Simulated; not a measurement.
Space group Fm-3m (No. 225). a = 6.168 Å, b = 6.168 Å, c = 6.168 Å, α = 90.00°, β = 90.00°, γ = 90.00°
```json
{"atom": "Y", "site": "4b", "symmetry": "m-3m", "x": "0.5000", "y": "0.0000", "z": "0.0000"}
{"atom": "Te", "site": "4a", "symmetry": "m-3m", "x": "0.0000", "y": "0.0000", "z": "0.0000"}
```

Equation of state of this YTe structure (not necessarily the ground state), with shape and atoms relaxed at each volume where symmetry leaves them free. It has no gap at any of these volumes. Level of theory: DFT PBE, scalar-relativistic, plane waves, PAW.

Settings: cutoff 420 eV, Γ-centred mesh 12×12×12 on the computed 2-atom cell, Gaussian smearing of 0.10 eV; no spin polarisation.

| V (Å³/atom) | E − E(largest V) (meV/atom) | P (GPa) |
| --- | --- | --- |
| 25.810 | 54.81 | 10.48 |
| 26.690 | 6.54 | 7.20 |
| 27.570 | -25.08 | 4.41 |
| 28.450 | -42.54 | 2.03 |
| 29.330 | -47.94 | 0.01 |
| 30.210 | -43.08 | -1.71 |
| 31.090 | -29.48 | -3.17 |
| 32.263 | 0.00 | -4.79 |

Fit a third-order Birch–Murnaghan equation to E(V).

V0 = 29.33 Å³/atom, B0 = 62 GPa, B0' = 4.3.

Spin-orbit coupling is left out, which matters for the bands of heavy elements.

Wall-clock times with 2 atoms in the input, where recorded: PBE single point (7 runs), 2.5 to 4.7 s each; PBE cell relaxation, 16 s. They ran on one thread of Arm Neoverse V2. The times give a sense of scale, and aren't a controlled comparison. The hosts were shared, so the times are rough. The program was a development build.
